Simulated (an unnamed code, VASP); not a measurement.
## HRh: VASP beside the unnamed code

The input INCAR:

```
SYSTEM = HRh
PREC     = Accurate       ! precision mode
ENCUT    = 520            ! plane-wave cutoff, eV
EDIFF    = 1E-7           ! SCF threshold, eV
ISMEAR   = -1             ! smearing method
SIGMA    = 0.05           ! smearing width, eV
LREAL    = .FALSE.        ! projectors in reciprocal space
LASPH    = .TRUE.         ! aspherical terms in the spheres
NELM     = 60             ! most SCF steps
ALGO     = Normal         ! electronic algorithm
ISIF     = 2              ! what is computed and relaxed
LWAVE    = .FALSE.        ! write WAVECAR
LCHARG   = .FALSE.        ! write CHGCAR
GGA      = PE             ! functional
NBANDS   = 15             ! bands
```

The input KPOINTS:

```
Automatic mesh
0
G
  11 11 11
  0 0 0
```

The input POSCAR:

```
HRh
1.0
    0.0000000000      2.0389619041      2.0389619041
    2.0389619041      0.0000000000      2.0389619041
    2.0389619041      2.0389619041      0.0000000000
Rh H
1 1
Direct
    0.0000000000      0.0000000000      0.0000000000
    0.5000000000      0.5000000000      0.5000000000
```

The input input.yaml:

```yaml
crystal:
  lattice:
    - [0.0, 2.0389619041, 2.0389619041]
    - [2.0389619041, 0.0, 2.0389619041]
    - [2.0389619041, 2.0389619041, 0.0]
  atoms:
    - { symbol: Rh, position: [0.0, 0.0, 0.0] }
    - { symbol: H, position: [0.5, 0.5, 0.5] }
hamiltonian:
  xc: pbe
  pseudopotentials: { kind: paw }
kpoints:
  mp_grid: { grid: [11, 11, 11] }
scf:
  occupations: { method: fermi_dirac, width: 0.05 }
output:
  forces: true
  stress: true
  eigenvalues: true
```

Change from the starting cell: volume scaled by 1.04.

Alike in both runs: task single point; functional PBE; k mesh 11 × 11 × 11; occupations fermi-dirac, width 0.05 eV; no spin polarisation.

```csv
,VASP,unnamed code
version,VASP 6.6.1,unnamed code
potentials or method,"VASP PAW PBE potentials, release 64 (Rh_pv, H)",unnamed-code PAW
plane-wave cutoff (eV),520,420
valence electrons in the cell,16,18
```

|  | VASP | unnamed code | unnamed code less VASP |
| --- | --- | --- | --- |
| gap on the k mesh at the Fermi level (eV) | none | none | - |
| pressure (GPa) | -6.2 | -6.1 | +0.08 |

A gap of «none» marks a metal or a gap that the smearing closes. The two sets of potentials don't hold the same shells in valence.

Run times:

- unnamed code: 0.55 s of wall time on 2 threads of an Arm Neoverse V1, started by `dft run input.yaml --threads 2 --pin off --max-ram 5120MiB --backend cpu --events-out ev --progress --plain --runs-dir out`.

Each run was timed once on a shared host, so it is rough. A time includes anything else that the run computed. The unnamed code was a development build.
